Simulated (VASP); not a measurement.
Set up this calculation in VASP 6.6.1, as the native input.

```yaml
Task: single point
Functional: PBEsol
Potentials_or_basis: VASP PAW PBE potentials, release 64 (Mg, F)
Cutoff: 520 eV
k_mesh: 10 × 10 × 8
Occupations: gaussian, width 0.02 eV
Spin: no spin polarisation
Further_INCAR_settings: ALGO = Normal; EDIFF = 1e-07
```

The structure of MgF2 lies in POSCAR:

```
MgF2
1.0
    5.4221200000     -1.9307600000      0.3880100000
    5.4221200000      1.9307600000      0.3880100000
   -4.0151300000      0.0000000000      4.9024100000
Mg F
2 4
Direct
    0.8887300000      0.8887300000      0.1398800000
    0.1112700000      0.1112700000      0.8601200000
    0.6627400000      0.6627400000      0.9102600000
    0.0000000000      0.0000000000      0.5000000000
    0.3372600000      0.3372600000      0.0897400000
    0.0000000000      0.0000000000      1.0000000000
```

The cell comes from a database or a generator and needn't be the stable form of this composition.

One way to write it, as run:

INCAR

```
  PREC = Accurate
  ENCUT = 520
  EDIFF = 1E-7
  ISMEAR = 0
  SIGMA = 0.02
  LREAL = False
  LASPH = True
  NELM = 80
  ALGO = Normal
  ISIF = 2
  LWAVE = False
  LCHARG = False
  GGA = PS
```

KPOINTS

```
regular mesh
0
Gamma
  10 10 8
```

Potentials or basis: VASP PAW PBE potentials, release 64 (Mg, F).

Command:

```sh
$ cat potpaw_PBE.64/Mg/POTCAR potpaw_PBE.64/F/POTCAR > POTCAR
$ mpirun -np 1 vasp_std > vasp.out
```

It gave:

The pressure is 0.1 GPa and the largest force is 0.005 eV/Å. The band gap on the k mesh is 6.54 eV, indirect (least direct gap 6.62 eV).

Caveat: the PAW data sets were made with another functional, which shifts forces and pressure a little.

Wall time 10 min on 1 thread of Intel(R) Xeon(R) Platinum 8259CL CPU @ 2.50GHz (Skylake/Cascade Lake) (shared host), peak memory 0.61 GiB.
